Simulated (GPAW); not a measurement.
# TaS2 (P-3m1) in GPAW: notebook, part 2 of 2

GPAW 26.7.0.

## 4. Single point, PBE+U

The input, run.py:

```python
from ase.dft.bandgap import bandgap
from ase.io import read, write
from ase.units import GPa
from gpaw import GPAW, PW

atoms = read('POSCAR')

calc = GPAW(mode=PW(500),
            xc='PBE',
            kpts={'size': (7, 7, 4), 'gamma': True},
            occupations={'name': 'fermi-dirac', 'width': 0.05},
            setups={'Ta': ':d,1.0'},
            nbands=25,
            convergence={'density': 1e-05, 'energy': 1e-05},
            maxiter=80,
            txt='gpaw.txt')
atoms.calc = calc
energy = atoms.get_potential_energy()
forces = atoms.get_forces()
stress = atoms.get_stress()
calc.write('gs.gpw')
write('result.traj', atoms)
print(f'Energy: {energy:.6f} eV')
print('Forces (eV/A):')
print(forces.round(4))
print('Stress (GPa):', (stress / GPa).round(3))
print('Fermi level:', round(calc.get_fermi_level(), 4), 'eV')
print(f'Gap: {bandgap(calc)[0]:.4f} eV, direct: {bandgap(calc, direct=True)[0]:.4f} eV')
```

The input, POSCAR:

```
TaS2
1.0
    3.3500000000      0.0000000000      0.0000000000
   -1.6750000000      2.9011851027      0.0000000000
    0.0000000000      0.0000000000      5.8600000000
Ta S
1 2
Direct
    0.0000000000      0.0000000000      0.0000000000
    0.6666666667      0.3333333333      0.7500000000
    0.3333333333      0.6666666667      0.2500000000
```

Potentials or basis: GPAW PAW data sets (gpaw-data 1.2.1), pw.

Launch:

```bash
$ OMP_NUM_THREADS=1 python run.py
```

It converged, with:

```yaml
Free_energy: -19.9278 eV
Pressure: 10.3 GPa
Largest_force: 1.317 eV/Å
Band_gap_on_the_k_mesh: none (metal or under the smearing width)
```

Forces on the atoms (eV/Å):
```
Ta   0.000  0.000  0.000
S    0.000  0.000 -1.317
S    0.000  0.000  1.317
```

Stress tensor (GPa, compression positive):
```
 9.14  0.00  0.00
 0.00  9.14  0.00
 0.00  0.00 12.70
```

Levels at points of the mesh, in eV from the Fermi level:
| k point | band 10 | band 11 | band 12 | band 13 | band 14 | band 15 | band 16 | band 17 |
| --- | --- | --- | --- | --- | --- | --- | --- | --- |
| (0.00, 0.00, 0.00) | -1.46 | -0.91 | -0.91 | 0.01 | 0.01 | 0.29 | 4.01 | 4.01 |
| (0.00, 0.00, 0.50) | -3.68 | -1.05 | -1.05 | -0.02 | -0.02 | 1.24 | 4.42 | 4.42 |

Caveat: the cutoff is short for stress and forces, so pressures can be off by a GPa or more; this functional lacks dispersion, which binds the layers, so the pressure and a relaxed spacing across them are unreliable; U without spin polarisation on a metal has little footing. The run has no spin-orbit coupling, so splittings on Ta are missing.

## 5. Relaxation of cell and atoms, RPBE+D3(BJ)

The input, run.py:

```python
from ase.calculators.mixing import SumCalculator
from ase.filters import FrechetCellFilter
from ase.io import read, write
from ase.optimize import LBFGS
from dftd3.ase import DFTD3
from gpaw import GPAW, PW

atoms = read('POSCAR')

calc = GPAW(mode=PW(600),
            xc='RPBE',
            kpts={'size': (7, 7, 4), 'gamma': True},
            occupations={'name': 'fermi-dirac', 'width': 0.05},
            nbands=25,
            convergence={'density': 1e-05, 'energy': 1e-05},
            maxiter=150,
            txt='gpaw.txt')
atoms.calc = SumCalculator([calc, DFTD3(method='rpbe', damping='d3bj')])
opt = LBFGS(FrechetCellFilter(atoms), trajectory='relax.traj', logfile='-')
done = opt.run(fmax=0.01, steps=100)
calc.write('gs.gpw')
write('result.traj', atoms)
print('Converged:', done)
print('Cell:', atoms.cell.cellpar().round(4))
print('Volume:', round(atoms.get_volume(), 4))
print(atoms.get_scaled_positions().round(5))
```

POSCAR is that of step 4.

Potentials or basis: the program's PAW data sets (release 1.2.1) made for this functional, pw.

Launch:

```bash
$ OMP_NUM_THREADS=1 python run.py
```

gpaw.txt:

```text
__  _  _
 | _ |_)|_||  |
 |__||  | ||/\| - 26.7.0

Input parameters:
  mode=PW(ecut=600.0),
  convergence={'density': 1e-05, 'energy': 1e-05},
  kpts=MonkhorstPack(size=(7, 7, 4), gamma=True),
  maxiter=150,
  nbands=25,
  occupations=Occupations(name='fermi-dirac', width=0.05),
  xc=XC(name='RPBE')

Diagonalizing LCAO Hamiltonian
Converting LCAO to pw mode

            S

         S

       Ta

Atoms  # Å, Bohr magnetons
|   | symbol |         x |        y |        z |    initial magnetic moments |
|---|--------|-----------|----------|----------|-----------------------------|
| 0 |     Ta |  0.000000 | 0.000000 | 0.000000 | ( 0.0000,  0.0000,  0.0000) |
| 1 |      S |  1.675000 | 0.967062 | 4.395000 | ( 0.0000,  0.0000,  0.0000) |
| 2 |      S | -0.000000 | 1.934123 | 1.465000 | ( 0.0000,  0.0000,  0.0000) |

Unit cell  # Å
| periodic |         x |        y |        z |  lengths |     angles |
|----------|-----------|----------|----------|----------|------------|
|      yes |  3.350000 | 0.000000 | 0.000000 | 3.350000 |  90.000000 |
|      yes | -1.675000 | 2.901185 | 0.000000 | 3.350000 |  90.000000 |
|      yes |  0.000000 | 0.000000 | 5.860000 | 5.860000 | 120.000000 |

Number of symmetries: 12
Symmetry operations  # r_c * U_cc + t_c -> r_c
|    | kind |            matrix            |
|----|------|------------------------------|
|  0 |  σ   |  1, 1, 0,  0,-1, 0,  0, 0, 1 |
|  1 |  S6  |  1, 1, 0, -1, 0, 0,  0, 0,-1 |
|  2 |  E   |  1, 0, 0,  0, 1, 0,  0, 0, 1 |
|  3 |  C2  |  1, 0, 0, -1,-1, 0,  0, 0,-1 |
|  4 |  C2  |  0, 1, 0,  1, 0, 0,  0, 0,-1 |
|  5 |  C3  |  0, 1, 0, -1,-1, 0,  0, 0, 1 |
|  6 |  S6  |  0,-1, 0,  1, 1, 0,  0, 0,-1 |
|  7 |  σ   |  0,-1, 0, -1, 0, 0,  0, 0, 1 |
|  8 |  σ   | -1, 0, 0,  1, 1, 0,  0, 0, 1 |
|  9 |  i   | -1, 0, 0,  0,-1, 0,  0, 0,-1 |
| 10 |  C3  | -1,-1, 0,  1, 0, 0,  0, 0, 1 |
| 11 |  C2  | -1,-1, 0,  0, 1, 0,  0, 0,-1 |
[... 186 lines left out ...]
Stress tensor  # eV/Ang^3
|         x |         y |         z |
|-----------|-----------|-----------|
| -0.068994 |  0.000000 |  0.000000 |
|  0.000000 | -0.068994 |  0.000000 |
|  0.000000 |  0.000000 | -0.094929 |

Forces  # eV/Ang
|        x |       y |        z |
|----------|---------|----------|
|  0.00000 | 0.00000 |  0.00000 |  # Ta   0
|  0.00000 | 0.00000 | -1.36895 |  # S    1
| -0.00000 | 0.00000 |  1.36895 |  # S    2

Interpolating wave functions to new cell

            S

         S

       Ta
[... 235 lines left out ...]
         S

       Ta

Atoms  # Å, Bohr magnetons
|   | symbol |         x |         y |        z |    initial magnetic moments |
|---|--------|-----------|-----------|----------|-----------------------------|
| 0 |     Ta | -0.000000 | -0.000000 | 0.000000 | ( 0.0000,  0.0000,  0.0000) |
| 1 |      S |  1.558311 |  0.899691 | 4.256436 | ( 0.0000,  0.0000,  0.0000) |
| 2 |      S | -0.000000 |  1.799383 | 1.644773 | ( 0.0000,  0.0000,  0.0000) |

Unit cell  # Å
| periodic |         x |         y |         z |  lengths |     angles |
|----------|-----------|-----------|-----------|----------|------------|
|      yes |  3.116622 | -0.000000 |  0.000000 | 3.116622 |  90.000000 |
|      yes | -1.558311 |  2.699074 | -0.000000 | 3.116622 |  90.000000 |
|      yes |  0.000000 | -0.000000 |  5.901209 | 5.901209 | 120.000000 |
[... 223 lines left out ...]
         S

       Ta

Atoms  # Å, Bohr magnetons
|   | symbol |         x |         y |        z |    initial magnetic moments |
|---|--------|-----------|-----------|----------|-----------------------------|
| 0 |     Ta | -0.000000 | -0.000000 | 0.000000 | ( 0.0000,  0.0000,  0.0000) |
| 1 |      S |  1.553437 |  0.896877 | 4.232108 | ( 0.0000,  0.0000,  0.0000) |
| 2 |      S | -0.000000 |  1.793754 | 1.638349 | ( 0.0000,  0.0000,  0.0000) |

Unit cell  # Å
| periodic |         x |         y |         z |  lengths |     angles |
|----------|-----------|-----------|-----------|----------|------------|
|      yes |  3.106874 | -0.000000 |  0.000000 | 3.106874 |  90.000000 |
|      yes | -1.553437 |  2.690632 | -0.000000 | 3.106874 |  90.000000 |
|      yes |  0.000000 | -0.000000 |  5.870457 | 5.870457 | 120.000000 |
[... 220 lines left out ...]
         S

       Ta

Atoms  # Å, Bohr magnetons
|   | symbol |         x |         y |        z |    initial magnetic moments |
|---|--------|-----------|-----------|----------|-----------------------------|
| 0 |     Ta | -0.000000 | -0.000000 | 0.000000 | ( 0.0000,  0.0000,  0.0000) |
| 1 |      S |  1.541543 |  0.890010 | 4.134754 | ( 0.0000,  0.0000,  0.0000) |
| 2 |      S | -0.000000 |  1.780021 | 1.616915 | ( 0.0000,  0.0000,  0.0000) |

Unit cell  # Å
| periodic |         x |         y |         z |  lengths |     angles |
|----------|-----------|-----------|-----------|----------|------------|
|      yes |  3.083087 | -0.000000 |  0.000000 | 3.083087 |  90.000000 |
|      yes | -1.541543 |  2.670031 | -0.000000 | 3.083087 |  90.000000 |
|      yes |  0.000000 | -0.000000 |  5.751669 | 5.751669 | 120.000000 |
[... 1636 lines left out ...]
Forces  # eV/Ang
|        x |        y |        z |
|----------|----------|----------|
|  0.00000 |  0.00000 |  0.00000 |  # Ta   0
|  0.00000 | -0.00000 |  0.06396 |  # S    1
| -0.00000 |  0.00000 | -0.06396 |  # S    2

# Writing to gs.gpw (mode='')
```

stdout:

```text
Step          Energy          fmax
LBFGS:    0      -25.939392        1.164220
LBFGS:    1      -26.002219        1.118718
LBFGS:    2      -26.392032        1.163879
LBFGS:    3      -26.410476        0.958277
LBFGS:    4      -26.446635        0.554244
LBFGS:    5      -26.466145        0.684934
LBFGS:    6      -26.544640        0.865358
LBFGS:    7      -26.577604        0.583314
LBFGS:    8      -26.599509        0.049250
LBFGS:    9      -26.599631        0.020365
LBFGS:   10      -26.599647        0.002520
Converged: True
Cell: [  3.1148   3.1148   5.2868  90.      90.     120.    ]
Volume: 44.4211
[[0.      0.      0.     ]
 [0.66667 0.33333 0.69589]
 [0.33333 0.66667 0.30411]]
```

What came out:

- Free energy: -26.6041 eV
- Relaxed volume: 14.81 Å³/atom
- Relaxed cell: a = 3.115 Å, b = 3.115 Å, c = 5.287 Å, α = 90.00°, β = 90.00°, γ = 120.00°
- Space group after relaxing (to 0.05 Å): P-3m1 (No. 164)
- Energy gained by relaxing: 220.1 meV/atom
- Ionic steps: 11
- Pressure after relaxing: 0.0 GPa
- Band gap on the k mesh: none (metal or under the smearing width)
- Dispersion energy per atom: -2.633 eV

Forces in eV/Å, atoms in the order of the input:
```
Ta   0.000  0.000  0.000
S    0.000  0.000 -0.003
S    0.000  0.000  0.003
```

The path:
```csv
step,energy change (eV),largest force (eV/Å),pressure (GPa),volume (Å³)
1,0.0000,0.9340,-6.04,56.95
2,-0.0628,0.8652,-6.07,56.37
3,-0.4526,0.2025,-5.15,49.64
4,-0.4711,0.0137,-3.44,49.07
5,-0.5072,0.5647,1.86,47.35
6,-0.5268,0.7063,3.33,46.64
7,-0.6052,0.9539,8.36,43.56
8,-0.6382,0.6465,5.11,43.94
9,-0.6601,0.0139,-0.06,44.43
10,-0.6602,0.0054,0.07,44.35
11,-0.6603,0.0028,-0.02,44.42
```

Final structure:
```
Ta S
1.0
     3.11483    0.00000    0.00000
    -1.55741    2.69752    0.00000
     0.00000    0.00000    5.28677
Ta S
1 2
Direct
  0.00000 0.00000 0.00000
  0.66667 0.33333 0.69589
  0.33333 0.66667 0.30411
```

Caveat: the real-space grid changes only in steps as the cell moves; the volume moved by over 15 % at a fixed basis, so the end points are rough; the volume moved by -22 % from the deposited cell, more than functionals usually miss. Spin-orbit coupling is left out, which matters for the levels of Ta.

## 6. Relaxation of cell and atoms, PBEsol

The input, run.py:

```python
from ase.filters import FrechetCellFilter
from ase.io import read, write
from ase.optimize import BFGS
from gpaw import GPAW, PW, setup_paths

setup_paths.insert(0, '.')

atoms = read('TaS2.xyz')

calc = GPAW(mode=PW(600),
            xc='PBEsol',
            kpts={'size': (7, 7, 4), 'gamma': True},
            occupations={'name': 'fermi-dirac', 'width': 0.05},
            nbands=25,
            convergence={'density': 1e-06, 'energy': 1e-06, 'eigenstates': 1e-10},
            maxiter=150,
            txt='gpaw.txt')
atoms.calc = calc
opt = BFGS(FrechetCellFilter(atoms), trajectory='relax.traj', logfile='-')
done = opt.run(fmax=0.02, steps=60)
calc.write('gs.gpw')
write('result.traj', atoms)
print('Converged:', done)
print('Cell:', atoms.cell.cellpar().round(4))
print('Volume:', round(atoms.get_volume(), 4))
print(atoms.get_scaled_positions().round(5))
```

The input, TaS2.xyz:

```xyz
3
Lattice="3.3500000000 0.0000000000 0.0000000000 -1.6750000000 2.9011851027 0.0000000000 0.0000000000 0.0000000000 5.8600000000" Properties=species:S:1:pos:R:3 pbc="T T T"
Ta     0.0000000000      0.0000000000      0.0000000000
S      1.6750000002      0.9670617008      4.3950000000
S     -0.0000000002      1.9341234019      1.4650000000
```

Potentials or basis: PAW data sets generated in the run's folder for this functional, pw.

Launch:

```bash
$ gpaw-setup -f PBEsol S Ta
$ OMP_NUM_THREADS=1 python run.py
```

Results (log left out):

- Free energy: -22.5826 eV
- Relaxed volume: 18.62 Å³/atom
- Relaxed cell: a = 3.317 Å, b = 3.317 Å, c = 5.863 Å, α = 90.00°, β = 90.00°, γ = 120.00°
- Space group after relaxing (to 0.05 Å): P-3m1 (No. 164)
- Energy gained by relaxing: 24.4 meV/atom
- Ionic steps: 13
- Pressure after relaxing: 0.0 GPa
- Band gap on the k mesh: none (metal or under the smearing width)

Step by step:
| step | energy change (eV) | largest force (eV/Å) | pressure (GPa) | volume (Å³) |
| --- | --- | --- | --- | --- |
| 1 | 0.0000 | 1.0068 | 4.64 | 56.95 |
| 2 | -0.0360 | 0.6273 | 2.12 | 57.40 |
| 3 | -0.0590 | 0.0929 | -1.21 | 57.94 |
| 4 | -0.0612 | 0.0463 | -1.37 | 57.86 |
| 5 | -0.0701 | 0.0889 | -1.24 | 57.12 |
| 6 | -0.0719 | 0.0467 | -0.59 | 56.74 |
| 7 | -0.0722 | 0.0147 | -0.09 | 56.57 |
| 8 | -0.0722 | 0.0214 | -0.05 | 56.56 |
| 9 | -0.0724 | 0.0516 | 0.15 | 56.41 |
| 10 | -0.0726 | 0.0648 | 0.27 | 56.21 |
| 11 | -0.0729 | 0.0500 | 0.26 | 55.94 |
| 12 | -0.0731 | 0.0191 | 0.11 | 55.85 |
| 13 | -0.0731 | 0.0013 | 0.01 | 55.87 |

Final structure:
```yaml
crystal:
  lattice:
    - [3.31700, 0.00000, 0.00000]
    - [-1.65850, 2.87261, 0.00000]
    - [0.00000, 0.00000, 5.86342]
  atoms:
    - { symbol: Ta, position: [0.00000, 0.00000, 0.00000] }
    - { symbol: S, position: [0.66667, 0.33333, 0.73655] }
    - { symbol: S, position: [0.33333, 0.66667, 0.26345] }
```

Levels at points of the mesh, in eV from the Fermi level:
| k point | band 9 | band 10 | band 11 | band 12 | band 13 | band 14 | band 15 | band 16 | band 17 | band 18 |
| --- | --- | --- | --- | --- | --- | --- | --- | --- | --- | --- |
| (0.00, 0.00, 0.00) | -3.74 | -1.17 | -0.51 | -0.51 | -0.10 | 0.20 | 0.20 | 3.80 | 3.80 | 5.28 |
| (0.00, 0.00, 0.50) | -3.70 | -3.70 | -0.70 | -0.70 | 0.16 | 0.16 | 1.07 | 4.30 | 4.30 | 5.69 |

Caveat: the real-space grid changes only in steps as the cell moves; this functional lacks dispersion, which binds the layers, so the pressure and a relaxed spacing across them are unreliable. Spin-orbit coupling is left out, which matters for the levels of Ta.

## 7. Summary

```tsv
task	level	potentials or basis	U	cell	cutoff (eV)	smearing	maxiter	data set	optimizer	fmax	max steps	gap on the mesh (eV)	pressure (GPa)	relaxed volume (Å³/atom)	largest force (eV/Å)
single point	PBE+U	JTH PAW 2.0, PBE, pw	Ta d U = 6 eV	as given	450	fermi-dirac 0.01 eV	150	S jth, Ta jth	-	-	-	none	14.9	-	1.70
single point	PBE+U	GPAW PAW data sets (gpaw-data 1.2.1), pw	Ta d U = 1 eV	as given	500	fermi-dirac 0.05 eV	80	-	-	-	-	none	10.3	-	1.32
relaxation of cell and atoms	RPBE+D3(BJ)	the program's PAW data sets (release 1.2.1) made for this functional, pw	-	relaxed	600	fermi-dirac 0.05 eV	150	-	LBFGS	0.01 eV/Å	100	none	0.0	14.81	-
relaxation of cell and atoms	PBEsol	PAW data sets generated in the run's folder for this functional, pw	-	relaxed	600	fermi-dirac 0.05 eV	150	-	BFGS	0.02 eV/Å	60	none	0.0	18.62	-
```

Alike in all rows: no spin polarisation; k mesh 7 × 7 × 4.

Caveats: this functional lacks dispersion, which binds the layers, so the pressure and a relaxed spacing across them are unreliable (some runs); the cutoff is short for stress and forces, so pressures can be off by a GPa or more (some runs); U without spin polarisation on a metal has little footing (some runs); the real-space grid changes only in steps as the cell moves (some runs); the program truncates these outside data sets (some runs); the volume moved by over 15 % at a fixed basis, so the end points are rough (some runs); the volume moved by -22 % from the deposited cell, more than functionals usually miss (some runs).

Total energies depend on the potentials used, so only differences within one code and one set of settings carry meaning.
